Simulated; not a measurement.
Convergence of CdAg with the plane-wave cutoff

These are results of an electronic-structure code, DFT PBE, scalar-relativistic, plane waves, PAW, not measurements.

```yaml
crystal:
  lattice:
    - [1.51070, 0.87221, 4.78339]
    - [-1.51070, 0.87221, 4.78339]
    - [0.00000, -1.74441, 4.78339]
  atoms:
    - { symbol: Cd, position: [0.50000, 0.50000, 0.50000] }
    - { symbol: Ag, position: [0.00000, 0.00000, 0.00000] }
```

The Γ-centred k-mesh is 18×18×18 and the occupation rule is Gaussian smearing, 0.1 eV. The spin treatment is unpolarised and the valence charge of the PAW sets is Cd 20, Ag 19.

The atoms stay fixed while the plane-wave cutoff is varied. ΔE is the energy extrapolated to zero smearing, less that of the reference run (600 eV). The cell isn't necessarily relaxed at this level. Pressure is positive in compression and holds a correction for the finite cutoff (Pulay stress).

Q: One run gave ΔE = 6.28 meV/atom and P = 2.54 GPa. Which plane-wave cutoff did it use, of 200, 250, 300, 350, 420, 500?

A: 350 eV. All runs:

```
cutoff (eV)  ΔE (meV/atom) P (GPa) plane waves at Γ
        200          11815    14.40               239
        250           1414     2.62               337
        300            117     2.24               457
        350           6.28     2.54               549
        420           1.91     2.54               717
        500           0.21     2.54               977
        600           0.00     2.54              1249
```

Cost: 7 timed runs behind this (PBE single point; inputs of 2 atoms) needed 6.9 to 20 s of wall time each (median 11 s), on 2 threads (processor not recorded). The program was a development build.
